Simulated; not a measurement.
TiOs, DFT, r2SCAN, PAW with the program's default frozen-core files, scalar-relativistic, run on 1 thread of Arm Neoverse V2 on a shared host.

The cell is the one relaxed in the Materials Project (mp-291), not relaxed further here; entries there can be hypothetical. The listed cell was then made from it by scaling, straining or moving an atom.

Command: `dft run input.yaml --threads 1 --pin off --max-ram 2048MiB --backend cpu --events-out ev --progress --plain --runs-dir out`

```yaml
crystal:
  lattice:
    - [3.08463336, 0.0, 0.0]
    - [0.0, 3.08463336, 0.0]
    - [0.0, 0.0, 3.08463336]
  atoms:
    - { symbol: Ti, position: [0.5183389704, 0.5183389704, 0.5] }
    - { symbol: Os, position: [0.0, 0.0, 0.0] }
kpoints:
  mp_grid: { grid: [12, 12, 12] }
scf:
  occupations: { method: fermi_dirac, width: 0.08 }
hamiltonian:
  xc: r2scan
  pseudopotentials: { kind: paw }
output:
  forces: true
  stress: true
  eigenvalues: true
  efg: { contact_densities: true }
  write_density: true
  write_potential: true
  elf: true
  volumetric_format: npy
```

Problem. How large is the problem that the program sets up?

Solution. 301 irreducible k-points, 739 plane waves at Γ, 18 bands.

Problem. About how long does it take?

Solution. 36 s of wall time for 9 SCF iterations. Times on shared machines scatter by tens of per cent.

Problem. And the same cell and mesh by LAPW (all electrons), asked for forces, stress, eigenvalues, on the same hardware?

Solution. 3.2 min.

Problem. And the same cell and mesh by crystal-made all-electron datasets, asked for forces, stress, eigenvalues, efg, on the same hardware?

Solution. 120 s.
